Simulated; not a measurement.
**How much do the gradients of Li8ZrO6 depend on the method?**

Cell: a Materials Project structure (computed, not necessarily an observed phase), atoms as given.

Space group R-3:H (No. 148); a = 5.4529, c = 15.3874 Å, γ = 120.00°.

| site | Wyckoff | site symmetry | x | y | z |
| --- | --- | --- | --- | --- | --- |
| Li1 | 18f | 1 | 0.0393 | 0.6878 | 0.4553 |
| Li4 | 6c | 3. | 0.0000 | 0.0000 | 0.3448 |
| Zr | 3a | -3. | 0.0000 | 0.0000 | 0.0000 |
| O | 18f | 1 | 0.0266 | 0.6779 | 0.5850 |

One atom of each set is listed; the run and its k-mesh use a cell of 15 atoms with edges of 6.02, 6.02, 6.02 Å.

First run. Computed with an electronic-structure code: DFT, PBE, plane waves and PAW, scalar-relativistic, 420 eV cutoff, Γ-centred 5×5×5 k-points, Fermi–Dirac smearing 0.02 eV.

```csv
site,V_zz (10²¹ V/m²),η
Li1,-0.12,0.22
Li4,0.070,0.00
Zr,-2.50,0.00
O,-1.24,0.61
```

Second run. The same atoms and settings, except that the functional is r2SCAN and the cutoff is 500 eV.

Q: What does the second run give?

A: 

| site | V_zz | η | change of V_zz |
| --- | --- | --- | --- |
| Li1 | -0.13 | 0.26 | -0.01 |
| Li4 | 0.074 | 0.00 | 0.00 |
| Zr | -2.56 | 0.00 | -0.06 |
| O | -1.23 | 0.64 | +0.01 |

The largest change of V_zz is on Zr, from -2.50 to -2.56. In per cent, |V_zz| changes by +3 on Zr, -1 on O (all sites that start above 0.5).

Without spin–orbit coupling (the program notes it for Zr) the gradients can shift by some per cent, and by up to a factor of two, as the program warns. With these PAW files V_zz is typically within 2 to 3 % of all-electron values, but misses above 10 % occur on Li.

Of two timed runs behind this (inputs of 15 atoms), the shorter needed 14 s of wall time and the longer 36 s, on one thread of Arm Neoverse V1. Launch command: `dft run input.yaml --threads 1 --pin off --max-ram 2560MiB --backend cpu --events-out ev --progress --plain --runs-dir out`. The hosts were shared, so the times are rough. The program was a development build.
